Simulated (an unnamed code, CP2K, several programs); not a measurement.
Energy against volume for a 4-atom cell of NaCoO2 (R-3m) from a materials database, at fixed shape and fractional coordinates, computed by several methods (PBE and r2SCAN, where shown, with plane waves in the unnamed code); the cell shown is that of r2SCAN. With free coordinates or axes held, a curve is too stiff, and on another method's shape its minimum isn't the method's own volume. The symmetry is R-3m (No. 166, trigonal); conventional cell a = 2.882 Å, c = 15.481 Å, 9.28 Å³ an atom. Na has 6 O at 2.31 Å; Co has 6 O at 1.93 Å; O has 3 Co at 1.93 Å and 3 Na at 2.31 Å. The values are computed, spin-unpolarised, and not measurements. Energies count from each curve's lowest point; fits are third-order Birch-Murnaghan.

```
Na Co O
1.0
     1.44075    0.83182    5.16018
    -1.44075    0.83182    5.16018
     0.00000   -1.66364    5.16018
Na Co O
1 1 2
Direct
  0.00000 0.00000 0.00000
  0.50000 0.50000 0.50000
  0.23018 0.23018 0.23018
  0.76982 0.76982 0.76982
```

light PBE (260 eV and a coarse mesh), on the shape of the cell shown:

| V (Å³/atom) | E (meV/atom) |
| --- | --- |
| 8.534 | 40.90 |
| 8.905 | 45.90 |
| 9.276 | 7.58 |
| 9.647 | 0.00 |
| 10.018 | 45.97 |
| 10.389 | 70.72 |

The points scatter about the fit by more than 0.3 meV an atom, since at so low a cutoff the number of plane waves jumps with the volume, so no fit is quoted.

Q: PBE, on the shape of its own relaxed cell, gives
```csv
V (Å³/atom),E (meV/atom)
9.064,20.48
9.353,4.86
9.643,0.00
9.932,4.23
10.221,16.20
```
What equilibrium volume and bulk modulus follow?

A: V₀ = 9.64 Å³ an atom and B₀ = 168 GPa.

PBE/SZV (CP2K), on the shape of the cell shown:
```tsv
V (Å³/atom)	E (meV/atom)
8.163	277.73
8.720	127.11
9.276	41.74
9.833	3.65
10.389	0.00
```
V₀ = 10.17 Å³ an atom and B₀ = 149 GPa. The lowest point lies at an end of the range, so the fit is barely bracketed.

r2SCAN, on the shape of its own relaxed cell:
```tsv
V (Å³/atom)	E (meV/atom)
8.720	22.42
8.998	5.28
9.276	0.00
9.555	4.75
9.833	18.01
```
V₀ = 9.28 Å³ an atom and B₀ = 192 GPa.

PBE/DZVP (CP2K), on the shape of the cell shown:

| V (Å³/atom) | E (meV/atom) |
| --- | --- |
| 8.163 | 164.13 |
| 8.720 | 57.09 |
| 9.276 | 7.72 |
| 9.833 | 0.00 |
| 10.389 | 22.41 |

V₀ = 9.67 Å³ an atom and B₀ = 164 GPa.

Wall times with 4 atoms in the input, where recorded: PBE single point in the unnamed code (11 runs), 0.29 to 1 s each; r2SCAN single point in the unnamed code (5 runs), 2 to 2.2 s each. They ran on 2 threads of Intel Xeon 6975P-C (Granite Rapids). Each time covers all that its run computed. The hosts were shared, so the times are rough. The unnamed code was a development build.
